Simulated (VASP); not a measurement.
Crystal: SnS2 (Berndtite-2T).

```
Sn S
1.0
     3.63900    0.00000    0.00000
    -1.81950    3.15147    0.00000
     0.00000    0.00000    5.86800
Sn S
1 2
Direct
  0.00000 0.00000 0.00000
  0.66667 0.33333 0.75000
  0.33333 0.66667 0.25000
```

```yaml
Program: VASP 6.6.1
Task: relaxation of cell and atoms
Functional: rev-vdW-DF2
Potentials_or_basis: VASP PAW PBE potentials, release 64 (Sn_d, S)
Cutoff: 600 eV
k_mesh: 8 × 8 × 5
Occupations: fermi-dirac, width 0.05 eV
Spin: no spin polarisation
```

At the start: pressure 3.0 GPa; volume 22.43 Å³/atom.

Problem. Where does the relaxation end?

Solution. Over 5 steps the energy falls by 7.4 meV/atom and the volume is 23.14 Å³/atom (+3.1 %); space group P-3m1 (No. 164, to 0.05 Å).

Step by step:
```
step  energy change (eV)  largest force (eV/Å)  pressure (GPa)  volume (Å³)
   1              0.0000                0.3498            2.97        67.30
   2             -0.0044                0.3316           -2.31        71.42
   3             -0.0220                0.0256           -0.03        69.41
   4             -0.0219                0.0189            0.07        69.37
   5             -0.0223                0.0040            0.04        69.41
```

Final structure:
```
Sn S
1.0
     3.68296    0.00000    0.00000
    -1.84148    3.18954    0.00000
     0.00000    0.00000    5.90898
Sn S
1 2
Direct
  0.00000 0.00000 0.00000
  0.66667 0.33333 0.74869
  0.33333 0.66667 0.25131
```

Caveat: the PAW data sets were made with another functional, which shifts forces and pressure a little.

The rev-vdW-DF2 cell relaxation behind this (3 atoms in its input) took 5.9 min of wall time on one MPI rank of Intel Xeon Platinum 8259CL (Skylake/Cascade Lake). The command was `mpirun -np 1 vasp_std > vasp.out`. The host was shared, so the time is rough.
